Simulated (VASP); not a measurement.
# CdGeAs2 (I-42d) in VASP: a series of runs, part 2 of 2

VASP 6.6.1.

## 4. Relaxation of cell and atoms, LDA

Input file INCAR:

```
PREC = Accurate ; ENCUT = 600
EDIFF = 1E-6 ; ISMEAR = 0
SIGMA = 0.03 ; LREAL = False
LASPH = True ; NELM = 80
ALGO = Normal ; ISIF = 3
LWAVE = False ; LCHARG = False
GGA = CA ; IBRION = 2
NSW = 90 ; EDIFFG = -0.01
KPAR = 2
```

Input file KPOINTS:

```
Automatic mesh
0
Gamma
  8 8 8
```

Input file POSCAR:

```
CdGeAs2
1.0
   -2.9888745628      2.9888745628      5.6642966801
    2.9888745628     -2.9888745628      5.6642966801
    2.9888745628      2.9888745628     -5.6642966801
Cd Ge As
2 2 4
Direct
    0.2500000000      0.7500000000      0.5000000000
    0.5000000000      0.5000000000      0.0000000000
    0.0000000000      0.0000000000      0.0000000000
    0.7500000000      0.2500000000      0.5000000000
    0.8750000000      0.3462175700      0.9712175700
    0.6537824300      0.6250000000      0.5287824300
    0.3750000000      0.9037824300      0.0287824300
    0.0962175700      0.1250000000      0.4712175700
```

Potentials or basis: VASP PAW LDA potentials, release 64 (Cd, Ge_d, As).

Command:

```bash
> cat potpaw_LDA.64/Cd/POTCAR potpaw_LDA.64/Ge_d/POTCAR potpaw_LDA.64/As/POTCAR > POTCAR
> mpirun -np 2 vasp_std > vasp.out
```

OUTCAR:

```text
PREC = Accurate
   ENCUT = 600
   EDIFF = 1E-6
   ISMEAR = 0
   LREAL = False
   LASPH = True
   NELM = 80
   ISIF = 3
   GGA = CA
   IBRION = 2
   NSW = 90
   EDIFFG = -0.01

 ion  position               nearest neighbor table
   1  0.250  0.750  0.500-   7 2.65   6 2.65   8 2.65   5 2.65
   2  0.500  0.500  0.000-   6 2.65   5 2.65   7 2.65   8 2.65
   3  0.000  0.000  0.000-   6 2.45   5 2.45   7 2.45   8 2.45
   4  0.750  0.250  0.500-   7 2.45   6 2.45   5 2.45   8 2.45
   5  0.875  0.346  0.971-   3 2.45   4 2.45   1 2.65   2 2.65
   6  0.654  0.625  0.529-   3 2.45   4 2.45   1 2.65   2 2.65
   7  0.375  0.904  0.029-   4 2.45   3 2.45   2 2.65   1 2.65
   8  0.096  0.125  0.471-   3 2.45   4 2.45   2 2.65   1 2.65

  LATTYP: Found a body centered tetragonal cell.
 ALAT       =     5.9777491256
 C/A-ratio  =     1.8951269319

  Lattice vectors:

 A1 = (  -2.9888745628,   2.9888745628,   5.6642966801)
 A2 = (   2.9888745628,  -2.9888745628,   5.6642966801)
 A3 = (   2.9888745628,   2.9888745628,  -5.6642966801)

Analysis of symmetry for initial positions (statically):
=====================================================================
 Subroutine PRICEL returns:
[... 194 lines left out ...]
  -------------------------------------------------------------------------------------
  Total       -2.9904775     -2.9904775     -2.6649126      0.0000000     -0.0000000      0.0000000
  in kB      -23.6717169    -23.6717169    -21.0946437      0.0000000     -0.0000000      0.0000000
  external PRESSURE =     -22.8126925 kB  Pullay stress =       0.0000000 kB
[... 323 lines left out ...]
--------------------------------------- Ionic step        9  -------------------------------------------

 number of electron      72.0000008 magnetization

 Free energy of the ion-electron system (eV)
  ---------------------------------------------------
  ext. energy  EPLUGINS =         0.00000000
  ---------------------------------------------------
  free energy    TOTEN  =       -35.39989544 eV

  energy without entropy =      -35.39989464  energy(sigma->0) =      -35.39989504

 E-fermi :   3.1830     XC(G=0):  -9.8102

 val. band max:        3.1069645641   @ k =   0.1250  -0.0000   0.0000
 cond. band min:       3.2465562705   @ k =   0.0000   0.0000   0.0000
 fundamental gap:      0.1395917064
 Fermi energy:         3.1829655070

 k-point     1 :       0.0000    0.0000    0.0000
  band No.  band energies     occupation
      1     -21.8860      2.00000
      2     -21.8860      2.00000
      3     -21.8858      2.00000
      4     -21.8814      2.00000
      5     -21.8784      2.00000
      6     -21.8784      2.00000
[... 1093 lines left out ...]
     42       6.9616      0.00000
     43       7.0311      0.00000

 [... further k-points ...]

------------------------ aborting loop because EDIFF is reached ----------------------------------------

  FORCE on cell =-STRESS in cart. coord.  units (eV):
  Direction    XX          YY          ZZ          XY          YZ          ZX
  --------------------------------------------------------------------------------------
  -------------------------------------------------------------------------------------
  Total       -0.0410863     -0.0410863      0.0199745      0.0000000     -0.0000000      0.0000000
  in kB       -0.3379417     -0.3379417      0.1642935      0.0000000     -0.0000000      0.0000000
  external PRESSURE =      -0.1705300 kB  Pullay stress =       0.0000000 kB
[... 23 lines left out ...]
  FREE ENERGIE OF THE ION-ELECTRON SYSTEM (eV)
  ---------------------------------------------------
  free  energy   TOTEN  =       -35.3998954444 eV

  energy  without entropy=      -35.3998946430  energy(sigma->0) =      -35.39989504

 reached required accuracy - stopping structural energy minimisation
```

OSZICAR:

```text
N       E                     dE             d eps       ncg     rms          rms(c)
DAV:   1     0.747682303578E+03    0.74768E+03   -0.35815E+04  6441   0.292E+03
DAV:   2     0.846338923223E+02   -0.66305E+03   -0.64642E+03  5074   0.880E+02
[... 71 lines left out ...]
   8 F= -.35399765E+02 E0= -.35399765E+02  d E =-.212858E-03
       N       E                     dE             d eps       ncg     rms          rms(c)
DAV:   1    -0.354005354778E+02   -0.76932E-03   -0.26451E-02  5673   0.103E+00    0.165E-01
DAV:   2    -0.354001148402E+02    0.42064E-03   -0.72276E-04  6609   0.285E-01    0.969E-02
DAV:   3    -0.353999012479E+02    0.21359E-03   -0.20409E-04  6810   0.123E-01    0.273E-02
DAV:   4    -0.353998952518E+02    0.59961E-05   -0.45680E-05  5968   0.536E-02    0.964E-03
DAV:   5    -0.353998954444E+02   -0.19257E-06   -0.46132E-06  5064   0.194E-02
   9 F= -.35399895E+02 E0= -.35399895E+02  d E =-.130051E-03
```

CONTCAR:

```text
CdGeAs2
   1.00000000000000
    -2.9443865981334780    2.9443865981334780    5.6171551724227671
     2.9443865981334780   -2.9443865981334780    5.6171551724227671
     2.9443865981334780    2.9443865981334780   -5.6171551724227671
  Cd              Ge              As
     2     2     4
Direct
     0.2500000000000000    0.7500000000000000    0.5000000000000000
     0.5000000000000000    0.5000000000000000    0.0000000000000000
     0.0000000000000000    0.0000000000000000    0.0000000000000000
     0.7500000000000000    0.2500000000000000    0.5000000000000000
     0.8750000000000000    0.3506002016339135    0.9756002016339135
     0.6493997983660865    0.6250000000000000    0.5243997983660865
     0.3750000000000000    0.8993997983660865    0.0243997983660866
     0.1006002016339134    0.1250000000000000    0.4756002016339135

  0.00000000E+00  0.00000000E+00  0.00000000E+00
  0.00000000E+00  0.00000000E+00  0.00000000E+00
  0.00000000E+00  0.00000000E+00  0.00000000E+00
  0.00000000E+00  0.00000000E+00  0.00000000E+00
  0.00000000E+00  0.00000000E+00  0.00000000E+00
  0.00000000E+00  0.00000000E+00  0.00000000E+00
  0.00000000E+00  0.00000000E+00  0.00000000E+00
  0.00000000E+00  0.00000000E+00  0.00000000E+00
```

Run time: 67 min. Hardware: 2 MPI ranks of AMD EPYC 7R43 (Zen 3), shared host; peak memory 0.74 GiB.

What came out:

```yaml
Free_energy: -35.3999 eV
Relaxed_volume: 24.35 Å³/atom
Relaxed_cell: a = 6.992 Å, b = 6.992 Å, c = 6.992 Å, α = 130.19°, β = 130.19°, γ = 73.10°
Space_group_after_relaxing_to_0.05_Å: I-42d (No. 122)
Energy_gained_by_relaxing: 8.6 meV/atom
Ionic_steps: 9
Pressure_after_relaxing: 0.0 GPa
Band_gap_on_the_k_mesh: 0.14 eV, indirect (least direct gap 0.21 eV)
```

Forces in eV/Å, atoms in the order of the input:
```
Cd   0.000  0.000  0.000
Cd   0.000  0.000  0.000
Ge   0.000  0.000  0.000
Ge   0.000  0.000  0.000
As   0.003  0.000  0.000
As   0.000 -0.003  0.000
As  -0.003  0.000  0.000
As   0.000  0.003  0.000
```

The path:
| step | energy change (eV) | largest force (eV/Å) | pressure (GPa) | volume (Å³) |
| --- | --- | --- | --- | --- |
| 1 | 0.0000 | 0.2115 | -2.28 | 202.41 |
| 2 | -0.0554 | 0.1680 | 0.97 | 192.03 |
| 3 | -0.0620 | 0.1811 | 0.10 | 194.47 |
| 4 | -0.0619 | 0.1802 | 0.17 | 194.32 |
| 5 | -0.0670 | 0.0911 | 0.12 | 194.38 |
| 6 | -0.0688 | 0.0043 | 0.08 | 194.45 |
| 7 | -0.0690 | 0.0011 | -0.05 | 194.86 |
| 8 | -0.0690 | 0.0012 | -0.06 | 194.86 |
| 9 | -0.0691 | 0.0030 | -0.02 | 194.79 |

Final structure:
```xyz
8
Lattice="-2.9444 2.9444 5.6172 2.9444 -2.9444 5.6172 2.9444 2.9444 -5.6172" Properties=species:S:1:pos:R:3 pbc="T T T"
Cd    2.9444    0.0000    2.8086
Cd    0.0000    0.0000    5.6172
Ge    0.0000    0.0000    0.0000
Ge    0.0000    2.9444    2.8086
As    1.3285    4.4166    1.4043
As    1.4722    1.6159    4.2129
As    1.6159   -1.4722    7.0214
As    1.4722    1.3285   -1.4043
```

Levels at points of the mesh, in eV from the valence-band top:
```
           k point  band 34  band 35  band 36  band 37  band 38  band 39
(0.00, 0.00, 0.00)    -0.14    -0.07    -0.07     0.14     1.22     1.69
(0.50, 0.00, 0.00)    -1.59    -1.33    -0.70     1.85     2.05     2.63
(0.50, 0.50, 0.00)    -1.10    -0.57    -0.57     0.65     0.65     2.51
(0.50, 0.50, 0.50)    -1.87    -1.05    -1.05     1.32     1.32     1.52
```

A k mesh can miss the band edges. As with any semilocal functional, this LDA gap is likely too small.

## 5. Relaxation of cell and atoms, LDA

This run uses another cell than the first one, of 24.35 Å³/atom, 0.962 times its volume.

Input file INCAR:

```
PREC = Accurate ; ENCUT = 600
EDIFF = 1E-7 ; ISMEAR = 0
SIGMA = 0.03 ; LREAL = False
LASPH = True ; NELM = 80
ALGO = Normal ; ISIF = 3
LWAVE = False ; LCHARG = False
GGA = CA ; IBRION = 2
NSW = 90 ; EDIFFG = -0.005
KPAR = 2
```

KPOINTS is that of step 4.

Input file POSCAR:

```
CdGeAs2                                 
1.0
   -2.9443865981      2.9443865981      5.6171551724
    2.9443865981     -2.9443865981      5.6171551724
    2.9443865981      2.9443865981     -5.6171551724
  Cd              Ge              As            
     2     2     4
Direct
     0.2500000000000000    0.7500000000000000    0.5000000000000000
     0.5000000000000000    0.5000000000000000    0.0000000000000000
     0.0000000000000000    0.0000000000000000    0.0000000000000000
     0.7500000000000000    0.2500000000000000    0.5000000000000000
     0.8750000000000000    0.3506002016339135    0.9756002016339135
     0.6493997983660865    0.6250000000000000    0.5243997983660865
     0.3750000000000000    0.8993997983660865    0.0243997983660866
     0.1006002016339134    0.1250000000000000    0.4756002016339135
```

Potentials or basis: VASP PAW LDA potentials, release 64 (Cd, Ge_d, As).

Command:

```bash
> cat potpaw_LDA.64/Cd/POTCAR potpaw_LDA.64/Ge_d/POTCAR potpaw_LDA.64/As/POTCAR > POTCAR
> mpirun -np 2 vasp_std > vasp.out
```

OUTCAR:

```text
PREC = Accurate
   ENCUT = 600
   EDIFF = 1E-7
   ISMEAR = 0
   LREAL = False
   LASPH = True
   NELM = 80
   ISIF = 3
   GGA = CA
   IBRION = 2
   NSW = 90
   EDIFFG = -0.005

 ion  position               nearest neighbor table
   1  0.250  0.750  0.500-   7 2.60   6 2.60   8 2.60   5 2.60
   2  0.500  0.500  0.000-   6 2.60   5 2.60   7 2.60   8 2.60
   3  0.000  0.000  0.000-   5 2.43   6 2.43   7 2.43   8 2.43
   4  0.750  0.250  0.500-   7 2.43   8 2.43   5 2.43   6 2.43
   5  0.875  0.351  0.976-   3 2.43   4 2.43   1 2.60   2 2.60
   6  0.649  0.625  0.524-   3 2.43   4 2.43   1 2.60   2 2.60
   7  0.375  0.899  0.024-   4 2.43   3 2.43   2 2.60   1 2.60
   8  0.101  0.125  0.476-   4 2.43   3 2.43   2 2.60   1 2.60

  LATTYP: Found a body centered tetragonal cell.
 ALAT       =     5.8887731962
 C/A-ratio  =     1.9077505569

  Lattice vectors:

 A1 = (  -2.9443865981,   2.9443865981,   5.6171551724)
 A2 = (   2.9443865981,  -2.9443865981,   5.6171551724)
 A3 = (   2.9443865981,   2.9443865981,  -5.6171551724)

Analysis of symmetry for initial positions (statically):
=====================================================================
 Subroutine PRICEL returns:
 Original cell was already a primitive cell.

 Routine SETGRP: Setting up the symmetry group for a
 body centered tetragonal supercell.

 Subroutine GETGRP returns: Found  8 space group operations
 (whereof  4 operations were pure point group operations)
 out of a pool of 16 trial point group operations.

The static configuration has the point symmetry S_4 .
 The point group associated with its full space group is D_2d.

Analysis of symmetry for dynamics (positions and initial velocities):
=====================================================================
 Subroutine PRICEL returns:
 Original cell was already a primitive cell.

 Routine SETGRP: Setting up the symmetry group for a
 body centered tetragonal supercell.

 Subroutine GETGRP returns: Found  8 space group operations
 (whereof  4 operations were pure point group operations)
 out of a pool of 16 trial point group operations.

[... 144 lines left out ...]
 conjugate gradient relaxation of ions
 non-spin polarized calculation
 Gauss-broadening in eV      SIGMA  =   0.03
  energy-cutoff  :      600.00
  volume of cell :      194.79
 maximum number of plane-waves:      6558
   NGX = 27   NGY = 27   NGZ = 27

--------------------------------------- Ionic step        1  -------------------------------------------

 number of electron      72.0000008 magnetization

 Free energy of the ion-electron system (eV)
  ---------------------------------------------------
  ext. energy  EPLUGINS =         0.00000000
  ---------------------------------------------------
  free energy    TOTEN  =       -35.39832838 eV

  energy without entropy =      -35.39832758  energy(sigma->0) =      -35.39832798

------------------------ aborting loop because EDIFF is reached ----------------------------------------

  FORCE on cell =-STRESS in cart. coord.  units (eV):
  Direction    XX          YY          ZZ          XY          YZ          ZX
  --------------------------------------------------------------------------------------
  -------------------------------------------------------------------------------------
  Total       -0.0418338     -0.0418338      0.0255086      0.0000000      0.0000000      0.0000000
  in kB       -0.3440902     -0.3440902      0.2098124      0.0000000      0.0000000      0.0000000
  external PRESSURE =      -0.1594560 kB  Pullay stress =       0.0000000 kB
[... 113 lines left out ...]
--------------------------------------- Ionic step        4  -------------------------------------------

 number of electron      72.0000008 magnetization

 Free energy of the ion-electron system (eV)
  ---------------------------------------------------
  ext. energy  EPLUGINS =         0.00000000
  ---------------------------------------------------
  free energy    TOTEN  =       -35.39836416 eV

  energy without entropy =      -35.39836330  energy(sigma->0) =      -35.39836373

 E-fermi :   3.1843     XC(G=0):  -9.8118

 val. band max:        3.1087133424   @ k =   0.1250   0.0000   0.0000
 cond. band min:       3.2474384899   @ k =   0.0000   0.0000   0.0000
 fundamental gap:      0.1387251475
 Fermi energy:         3.1843146302

 k-point     1 :       0.0000    0.0000    0.0000
  band No.  band energies     occupation
      1     -21.8833      2.00000
      2     -21.8833      2.00000
      3     -21.8831      2.00000
      4     -21.8787      2.00000
      5     -21.8757      2.00000
      6     -21.8757      2.00000
[... 1093 lines left out ...]
     42       6.9675      0.00000
     43       7.0338      0.00000

 [... further k-points ...]

------------------------ aborting loop because EDIFF is reached ----------------------------------------

  FORCE on cell =-STRESS in cart. coord.  units (eV):
  Direction    XX          YY          ZZ          XY          YZ          ZX
  --------------------------------------------------------------------------------------
  -------------------------------------------------------------------------------------
  Total        0.0076942      0.0076942      0.0247071      0.0000000     -0.0000000      0.0000000
  in kB        0.0633090      0.0633090      0.2032946      0.0000000     -0.0000000      0.0000000
  external PRESSURE =       0.1099709 kB  Pullay stress =       0.0000000 kB
[... 23 lines left out ...]
  FREE ENERGIE OF THE ION-ELECTRON SYSTEM (eV)
  ---------------------------------------------------
  free  energy   TOTEN  =       -35.3983641552 eV

  energy  without entropy=      -35.3983632986  energy(sigma->0) =      -35.39836373

 reached required accuracy - stopping structural energy minimisation
```

CONTCAR:

```text
CdGeAs2
   1.00000000000000
    -2.9429163033984960    2.9429163033984960    5.6207065499035060
     2.9429163033984960   -2.9429163033984960    5.6207065499035060
     2.9429163033984960    2.9429163033984960   -5.6207065499035060
  Cd              Ge              As
     2     2     4
Direct
     0.2500000000000000    0.7500000000000000    0.5000000000000000
     0.5000000000000000    0.5000000000000000    0.0000000000000000
     0.0000000000000000    0.0000000000000000    0.0000000000000000
     0.7500000000000000    0.2500000000000000    0.5000000000000000
     0.8750000000000000    0.3506713116811285    0.9756713116811285
     0.6493286883188715    0.6250000000000000    0.5243286883188715
     0.3750000000000000    0.8993286883188715    0.0243286883188715
     0.1006713116811285    0.1250000000000000    0.4756713116811285

  0.00000000E+00  0.00000000E+00  0.00000000E+00
  0.00000000E+00  0.00000000E+00  0.00000000E+00
  0.00000000E+00  0.00000000E+00  0.00000000E+00
  0.00000000E+00  0.00000000E+00  0.00000000E+00
  0.00000000E+00  0.00000000E+00  0.00000000E+00
  0.00000000E+00  0.00000000E+00  0.00000000E+00
  0.00000000E+00  0.00000000E+00  0.00000000E+00
  0.00000000E+00  0.00000000E+00  0.00000000E+00
```

It took 32 min on 2 MPI ranks of AMD EPYC 7R43 (Zen 3), shared host; peak memory 0.71 GiB.

What came out:

```yaml
Free_energy: -35.3984 eV
Relaxed_volume: 24.34 Å³/atom
Relaxed_cell: a = 6.994 Å, b = 6.994 Å, c = 6.994 Å, α = 130.23°, β = 130.23°, γ = 73.04°
Space_group_after_relaxing_to_0.05_Å: I-42d (No. 122)
Energy_gained_by_relaxing: 0.0 meV/atom
Ionic_steps: 4
Pressure_after_relaxing: 0.0 GPa
Band_gap_on_the_k_mesh: 0.14 eV, indirect (least direct gap 0.20 eV)
```

Final structure:
```
Cd Ge As
1.0
    -2.94292    2.94292    5.62071
     2.94292   -2.94292    5.62071
     2.94292    2.94292   -5.62071
Cd Ge As
2 2 4
Direct
  0.25000 0.75000 0.50000
  0.50000 0.50000 0.00000
  0.00000 0.00000 0.00000
  0.75000 0.25000 0.50000
  0.87500 0.35067 0.97567
  0.64933 0.62500 0.52433
  0.37500 0.89933 0.02433
  0.10067 0.12500 0.47567
```

A k mesh can miss the band edges. As with any semilocal functional, this LDA gap is likely too small.
